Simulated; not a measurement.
Clean, relaxed (100) surface of TaN, space group P6/mmm (No. 191) (top face towards +c; atoms held fixed, by place in the list: 1, 2, 3, 4, 5, 6):

```yaml
crystal:
  lattice:
    - [2.90359, 0.00000, 0.00000]
    - [0.00000, 5.20509, 0.00000]
    - [0.00000, 0.00000, 24.51290]
  atoms:
    - { symbol: Ta, position: [0.00000, 0.50000, 0.34676] }
    - { symbol: N, position: [0.00000, 0.00000, 0.34676] }
    - { symbol: Ta, position: [0.50000, 0.00000, 0.40805] }
    - { symbol: N, position: [0.00000, 0.25000, 0.43870] }
    - { symbol: N, position: [0.00000, 0.75000, 0.43870] }
    - { symbol: Ta, position: [0.50000, 0.50000, 0.46935] }
    - { symbol: Ta, position: [0.00000, 0.00000, 0.53975] }
    - { symbol: N, position: [0.00000, 0.50000, 0.53184] }
    - { symbol: Ta, position: [0.50000, 0.50000, 0.59260] }
    - { symbol: N, position: [0.00000, 0.74777, 0.62662] }
    - { symbol: N, position: [0.00000, 0.25223, 0.62662] }
    - { symbol: Ta, position: [0.50000, 0.00000, 0.64801] }
```

Theory: DFT PBEsol, scalar-relativistic, plane waves, PAW. Settings: cutoff 420 eV, Γ-centred mesh 10×6×1 on the computed 12-atom cell, Gaussian smearing of 0.10 eV; no spin polarisation. A dipole correction removes the field between periodic images along c.

E_ads counts from the clean slab and the free adsorbate (spin-polarised where it has unpaired electrons); negative means bound. With the adsorbate the cell is lengthened along c to keep the vacuum.

**Question.** CH is put on the top face (one adsorbate per 15.1 Å²) at each of these sites and relaxed. Order them from strongest to weakest binding.
A. top (Ta) at (0.50, 0.00)
B. hollow (N-N-Ta) at (0.17, 0.00)

**Answer.** B (-6.88 eV), A (-6.06 eV).

Each end is the local minimum or symmetric point that its start leads to. The slab is only 7.5 Å thick, so the energies aren't converged with thickness.

Spin polarisation was left out, and a magnetic state may lie lower.

The reference crystal is a form of TaN, which isn't its usual structure.

Wall time of the runs, where recorded: PBEsol relaxation (4 runs, 2 to 14 atoms), 68 s to 6.9 min each on 1 to 4 threads; PBEsol cell relaxation (6 atoms), 5.1 min on one thread. They ran on various AMD EPYC, Arm Neoverse and Intel Xeon processors (where recorded). Launch command of the longest: `dft run input.yaml --threads 2 --pin off --max-ram 5120MiB --backend cpu --events-out ev --progress --plain --runs-dir out`. This isn't a like-for-like benchmark. Some hosts were shared with other jobs. The program was a development build.
